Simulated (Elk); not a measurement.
**KI under changes of volume**

One of the cells (44.973 Å³/atom); the others are scaled copies at fixed shape and fractional positions:

```
I K
1.0
     0.00000    3.55617    3.55617
     3.55617    0.00000    3.55617
     3.55617    3.55617    0.00000
I K
1 1
Direct
  0.50000 0.50000 0.50000
  0.00000 0.00000 0.00000
```

```yaml
Program: Elk 11.2.3 (patched build)
Functional: PBE
Potentials_or_basis: APW+lo converged
rgkmax: 10
k_mesh: 7 × 7 × 7
Occupations: fermi-dirac, width 0.05 eV
Spin: no spin polarisation
```

```tsv
volume (Å³/atom)	energy over the lowest point (meV/atom)	gap on the mesh (eV)
41.445	?	?
42.327	13.39	4.07
43.209	7.75	4.02
44.973	1.24	3.92
45.854	0.04	3.88
46.736	0.00	3.84
```

Task: What does the run at 41.445 Å³/atom give?

Result: Energy over the lowest point 20.86 meV/atom; gap on the mesh 4.12 eV.

Worked out: A Birch-Murnaghan fit of order 3 (a polynomial in V^(-2/3)) to the other rows has its minimum at 46.32 Å³/atom with B0 = V·E''(V) = 10.5 GPa and B' = 5.0. It gives 20.89 meV/atom at 41.445 Å³/atom, against the run's 20.86. A straight line through the other rows of the gap, of slope -2.34 eV per unit of ln V (its deformation potential), extrapolates to 4.12 eV, against the run's 4.12.

Energies are extrapolated to zero smearing.

Caveats: spin-orbit coupling is left out, which moves the levels of the heavy elements; some core charge leaks from the spheres; an odd mesh through Γ misses points on the zone boundary, where band edges often lie (some runs).

Time and hardware: 6 timed runs behind this (PBE equation of state; inputs of 2 atoms) needed 22 to 27 s of wall time each (median 24 s), on 4 threads of AMD EPYC 9R45 (Zen 5). Launch command: `OMP_NUM_THREADS=4 elk`. The hosts were shared with other jobs, which can slow a run.
